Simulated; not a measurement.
Bulk crystal (TiGeSb) after relaxation:

```cif
data_structure
_symmetry_space_group_name_H-M 'P 1'
_symmetry_Int_Tables_number 1
_cell_length_a 3.7013
_cell_length_b 3.7013
_cell_length_c 8.2389
_cell_angle_alpha 90.000
_cell_angle_beta 90.000
_cell_angle_gamma 90.000
_cell_volume 112.87
loop_
_atom_site_label
_atom_site_type_symbol
_atom_site_fract_x
_atom_site_fract_y
_atom_site_fract_z
_atom_site_occupancy
Ti1 Ti 0.50000 0.00000 0.24719 1
Ti2 Ti 0.00000 0.50000 0.75281 1
Ge1 Ge 0.00000 0.00000 0.00000 1
Ge2 Ge 0.50000 0.50000 0.00000 1
Sb1 Sb 0.50000 0.00000 0.61582 1
Sb2 Sb 0.00000 0.50000 0.38418 1
```

Miller indices refer to the conventional cell of P4/nmm (No. 129), a = 3.701 Å, b = 3.701 Å, c = 8.239 Å, α = 90.00°, β = 90.00°, γ = 90.00°.

Computed with DFT r2SCAN, scalar-relativistic, plane waves, PAW. Cutoff 500 eV, Gaussian smearing of 0.10 eV, no spin polarisation. A dipole correction acts along the normal.

The slab isn't stoichiometric, so its surface energy depends on the chemical potentials; it is given with the excess atoms taken from the element's standard state, a limit at which the compound may itself be unstable, so the figure can be too low.

A relaxed slab with low-index faces, about a nanometre thick, has these properties:

```yaml
Surface_energy_with_the_excess_atoms_taken_from_the_elements: 1.60 J/m²
Work_function: 5.10 eV
```

Q: Which low-index plane was cut, and which atoms end it?

A: The (001) plane, with Ge in the top plane and Ge in the bottom one as cut, before relaxation. The planes from bottom to top: Ge2, Ti, Sb, Sb, Ti, Ge2.

Time and hardware: 7 of the runs behind this (inputs of 2 to 8 atoms) took 4.8 s to 7.3 min of wall time each (median 40 s), on 1 to 4 threads of Arm Neoverse V1 (where recorded). Among them: r2SCAN single point (2 runs, 6 to 8 atoms), 40 to 73 s each on one thread; r2SCAN relaxation (8 atoms), 4.2 min on one thread; r2SCAN cell relaxation (6 atoms), 7.3 min on one thread. This isn't a like-for-like benchmark. Some hosts were shared, so the times are rough. The program was a development build.
